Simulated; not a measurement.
The cell is COD entry 1523130, as deposited and not checked against the literature; nothing was relaxed.

An input for LiPb and the output that it gave: DFT, PBE, all-electron LAPW, scalar-relativistic.

Command: `dft run input.yaml --threads 1 --pin off --max-ram 2048MiB --backend cpu --events-out ev --progress --plain --runs-dir out` The run took about 17 s on 1 thread of a shared machine.

```yaml
crystal:
  lattice:
    - [2.4935002839, 1.4396230601, 2.06267]
    - [-2.4935002839, 1.4396230601, 2.06267]
    - [0.0, -2.8792461203, 2.06267]
  atoms:
    - { symbol: Li, position: [0.5, 0.5, 0.5] }
    - { symbol: Pb, position: [0.0, 0.0, 0.0] }
kpoints:
  mp_grid: { grid: [10, 10, 10] }
  band_path:
    path:
      - [0.0, 0.0, 0.0]
      - [0.5, 0.5, 0.5]
      - [0.5085850785, 0.4914149215, 0.5]
      - [0.5, -0.4914149215, 0.4914149215]
      - [0.5, 0.0, 0.0]
      - [0.0, 0.0, 0.0]
      - [0.4957074608, -0.4957074608, 0.0]
      - [0.5042925392, 0.0, 0.4957074608]
      - [0.5, 0.0, 0.5]
    npoints: 8
scf:
  occupations: { method: fermi_dirac, width: 0.03 }
hamiltonian:
  xc: pbe
  pseudopotentials: { kind: all_electron, lapw: { basis_error: 0.001 } }
output:
  forces: true
  stress: true
  eigenvalues: true
  populations: true
  dos: { projected: true, de: 0.2, e_range: [-14, 8] }
```

What the program printed:

```
Li: projections on atomic orbitals take those of the free atom 1s2 2s1, of charge +0.00 (hamiltonian.pseudopotentials.projection_atoms)
Pb: projections on atomic orbitals take those of the free atom 1s2 2s2 2p6 3s2 3p6 3d10 4s2 4p6 4d10 4f14 5s2 5p6 5d10 6s2 6p2, of charge +0.00 (hamiltonian.pseudopotentials.projection_atoms)
LAPW: plane waves up to 6.264 Å⁻¹, error target 1.0e-3 eV per atom; small_component_spin mean_spin; Li in spheres of 1.287 Å, 3 of its electrons in bands, Dirac shells []; Pb in spheres of 1.771 Å, 36 of its electrons in bands, Dirac shells []
Engine: dft
Pseudopotentials: kind: all_electron
Pseudopotential: Li, LAPW, valence charge 3, Koelling and Harmon's equation, gaussian nucleus
Pseudopotential: Pb, LAPW, valence charge 36, Koelling and Harmon's equation, gaussian nucleus
Functional definition: PBE
  parameter kappa = 0.804
  parameter beta = 0.06672455060314922
  exchange = pbe_x(kappa = kappa, mu = beta*pi^2/3)
  correlation = pbe_c(beta = beta)
Crystal: 2 atoms, lattice volume = 44.426 Å³
Basis set: ecut = 149.49940866691668 eV, 179 PW (Γ), exchange–correlation at level 2
Bands: 24, of which v1, the nominal top of the filled ones, is band 20 counted from 1 (19 counted from 0)
Symmetry: 12 space group operations
Space group: R-3m (ITA 166), of the structure as read, at distance tolerance 3.5e-5 Å
k-points: 116 of 1000
Non-local potential: Li, projectors of the file, none
Non-local potential: Pb, projectors of the file, none
Initial density: superposition of atomic densities (chi_scale 0.1, normalization cell, long waves kept (reshape's long-wave potential 0.00 eV rms))
Initial wavefunctions: plane waves of lowest kinetic energy (no species holds an atomic orbital)
Functional: x = pbe(κ = 0.804, μ = 0.2195149727645171), c = pbe(β = 0.06672455060314922)
iter 1 solved again at ethr=8.81e-6 eV; its pass at ethr=1.00e-1 eV (dr2=3.44e-3 eV) is discarded
SCF iter   1: F=—  HF=-568271.887625 eV  |F-HF|=—  |Δ(HF+E_count)|=         —  Δρ=3.23e-3  dr2=3.43e-3  ethr=8.81e-6  ⟨swp⟩=3.8  Hψ=18963  notcnv=0
preconditioner: auto → Kerker (q_TF=auto, 2.670 Å⁻¹)  [metal: Δε(μ)=0.044 eV  Ē_g=17.372 eV  σ=0.030 eV  W_gap=0.34  n_scr=18 (ndim 8)  ℏωp=21.6 eV  f_vac=0.000  D(μ)=0.56/eV (n_scr^D=0)]
SCF iter   2: F=—  HF=-568271.842014 eV  |F-HF|=—  |Δ(HF+E_count)|=   4.56e-2  Δρ=1.80e-3  dr2=1.57e-3  ethr=8.81e-6  ⟨swp⟩=3.0  Hψ=8933  notcnv=0
SCF iter   3: F=—  HF=-568271.839945 eV  |F-HF|=—  |Δ(HF+E_count)|=         —  Δρ=1.31e-3  dr2=1.01e-3  ethr=4.04e-6  ⟨swp⟩=2.0  Hψ=8071  notcnv=0
the basis was enlarged: its passes take 16.1 KiB over the memory plan, 1 of 1 planned eigensolver slots
SCF iter   4: F=—  HF=-568271.839911 eV  |F-HF|=—  |Δ(HF+E_count)|=   3.34e-5  Δρ=8.09e-4  dr2=5.05e-4  ethr=2.58e-6  ⟨swp⟩=2.0  Hψ=8071  notcnv=0
SCF iter   5: F=—  HF=-568271.839904 eV  |F-HF|=—  |Δ(HF+E_count)|=   7.44e-6  Δρ=3.62e-4  dr2=1.24e-4  ethr=1.29e-6  ⟨swp⟩=2.0  Hψ=8071  notcnv=0
iter 6 solved again at ethr=1.29e-8 eV; its pass at ethr=3.17e-7 eV (dr2=5.05e-6 eV) is discarded
SCF iter   6: F=—  HF=-568271.839882 eV  |F-HF|=—  |Δ(HF+E_count)|=   2.20e-5  Δρ=7.66e-5  dr2=5.06e-6  ethr=1.29e-8  ⟨swp⟩=2.0  Hψ=13706  notcnv=0
SCF iter   7: F=—  HF=-568271.839882 eV  |F-HF|=—  |Δ(HF+E_count)|=   1.64e-8  Δρ=3.53e-5  dr2=1.03e-6  ethr=1.29e-8  ⟨swp⟩=2.0  Hψ=8071  notcnv=0
SCF iter   8: F=-568271.839882 eV  HF=-568271.839882 eV  |F-HF|=7.10e-9  |Δ(HF+E_count)|=   1.09e-7  Δρ=7.75e-6  dr2=4.20e-8  ethr=2.65e-9  ⟨swp⟩=2.0  Hψ=8071  notcnv=0
SCF 1 converged in 8 iterations: F = -568271.839882 eV  dr2 = 4.20e-8
NSCF: frozen V_eff on 65 k-points
SCF converged after 8 iterations
Free energy (F): -568271.839882 eV
Harris-Foulkes:  -568271.839882 eV  (|F-HF|=7.10e-9)
Internal energy: -568271.838135 eV  (E = F + TS)
E sigma→0 (E₀):  -568271.839009 eV
Entropy (-TS):   -0.001747 eV (-0.873 meV/atom)
Fermi energy:    11.318757 eV
--- Per-component energies (eV) ---
  E_band       = -2403.781125
  E_kinetic    = 655174.079589
  E_xc         = -10632.148689
  E_electrostatic = -1212813.769036  (all electrons and nuclei)
  E_smearing   = -0.001747  (= −TS)
  E_closure    = 0.000000  (closes the sum)
  E_atoms      = -568265.827981  (free atoms, spherical and without spin; not in F)
  Σ components = -568271.839882   (vs F -568271.839882, Δ=0.00e0)
  Basis errors (estimates in eV, not in F): energy 1.6e-4 per atom: plane waves 1.2e-4 (8.4e-5 summed), levels above the bands 9.1e-93, relativity 2.4e-8, radial functions 4.6e-5, core shells 6.6e-10; eigenvalues (radial functions only) 3.4e-6; not estimated: angular momenta, meshes, grids; target (lapw.basis_error) 1.0e-3; muffin-tin radii Li 1.287 Å, Pb 1.771 Å
--- Forces (eV/Å), atoms counted from 1 ---
  atom   1  Li     0.00000000     0.00000000    -0.00000000
  atom   2  Pb     0.00000000     0.00000000     0.00000000
  max |Σ_I F_I| component: 1.23e-31 eV/Å
--- Stress (GPa, compression-positive) ---
        0.845971       0.000000       0.000000
        0.000000       0.845971       0.000000
        0.000000       0.000000       0.541783
  P = ⅓ Tr σ = 0.7446 GPa (7.446 kbar)
--- Band table (eV; the first three rows and the last of 116) ---
  k-point 0: bands = ["-128.0344", "-117.0713", "-117.0700", "-117.0700", "-117.0680", "-117.0680", "-117.0677", "-117.0671", "-69.8655", "-69.8620", "-69.8620", "-35.3278", "-5.5209", "-5.5209", "-5.2795", "-5.2795", "-5.2794", "0.8973", "13.6112", "13.6112", "13.7036", "16.7661", "17.8030", "17.8030"]
  k-point 1: bands = ["-128.0344", "-117.0713", "-117.0700", "-117.0700", "-117.0680", "-117.0680", "-117.0677", "-117.0671", "-69.8655", "-69.8621", "-69.8620", "-35.3277", "-5.5195", "-5.5002", "-5.2868", "-5.2867", "-5.2788", "0.9962", "12.5579", "13.7482", "13.8105", "16.9778", "17.8886", "18.8774"]
  k-point 2: bands = ["-128.0344", "-117.0713", "-117.0700", "-117.0700", "-117.0680", "-117.0680", "-117.0677", "-117.0671", "-69.8656", "-69.8623", "-69.8620", "-35.3274", "-5.5160", "-5.4463", "-5.3061", "-5.3058", "-5.2771", "1.2843", "10.7697", "14.1487", "14.2082", "17.0832", "18.1453", "21.0822"]
  k-point 115: bands = ["-128.0344", "-117.0713", "-117.0700", "-117.0700", "-117.0680", "-117.0680", "-117.0677", "-117.0671", "-69.8667", "-69.8632", "-69.8632", "-35.3245", "-5.4472", "-5.4453", "-5.4453", "-5.1530", "-5.1530", "5.6360", "10.7222", "10.8275", "10.8275", "13.7973", "13.9007", "13.9007"]
--- Löwdin populations: 2 sites ---
  site symbol       q [e]
     0     Li      2.3334
     1     Pb     82.5921
  spilling = 0.000876 (of n_electrons = 85.000000)
```
